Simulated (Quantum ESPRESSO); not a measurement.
WN2:

```
CELL_PARAMETERS angstrom
2.91641 0.00000 0.00000
-1.45821 2.52569 0.00000
0.00000 0.00000 3.90111
ATOMIC_POSITIONS crystal
W 0.66667 0.33333 0.50000
N 0.00000 0.00000 0.18175
N 0.00000 0.00000 0.81825
```

The cell comes from a database or a generator and needn't be the stable form of this composition.

| Quantity | Value |
| --- | --- |
| Program | Quantum ESPRESSO 7.5 |
| Task | phonons |
| Functional | revPBE |
| Dispersion | D3(BJ) |
| Potentials or basis | SSSP 1.3 efficiency PBE |
| Cutoff | 816 eV |
| Density cutoff | 6531 eV |
| k mesh | 8 × 8 × 6, shifted |
| Occupations | fermi-dirac, width 0.05 eV |
| Spin | no spin polarisation |
| Mixing beta | 0.5 |
| Most SCF iterations | 120 |
| SCF threshold | 6e-10 Ry |

The cell and the atoms were relaxed first, to 9.43 Å³/atom (a = 2.894 Å, b = 2.894 Å, c = 3.900 Å, α = 90.00°, β = 90.00°, γ = 120.00°), and the response was taken there.

The first run showed a gap, so the response started from a second, tighter run with fixed occupations.

At Γ the optical frequencies without the macroscopic field are 564 564 633 633 754 1105 cm⁻¹, at a pressure of 0.0 GPa.

How do the modes respond when the cell is scaled evenly, at fixed shape?

The highest of these modes has a Grüneisen parameter of 2.29. None of the listed modes softens on compression. Real pressure also changes the shape of this cell, most of all in layered crystals, so these aren't the shifts under hydrostatic load.

Frequencies at 99 % and 101 % of the volume (pressures 3.9 and -3.7 GPa), ions relaxed:
```csv
mode,99 % (cm⁻¹),101 % (cm⁻¹),Grüneisen parameter
4,572.0,555.9,1.43
5,572.0,555.9,1.43
6,636.5,628.7,0.61
7,636.5,628.7,0.61
8,763.3,744.3,1.26
9,1130.2,1079.7,2.29
```

Modes are matched by their order; those that don't vary smoothly over the three volumes are left out.

Caveat: the potentials were made for another functional, which shifts forces and pressure.

The Quantum ESPRESSO run behind this needed 58 min of wall time on one thread of AMD EPYC (Zen 3). The host was shared with other jobs, which can slow a run.
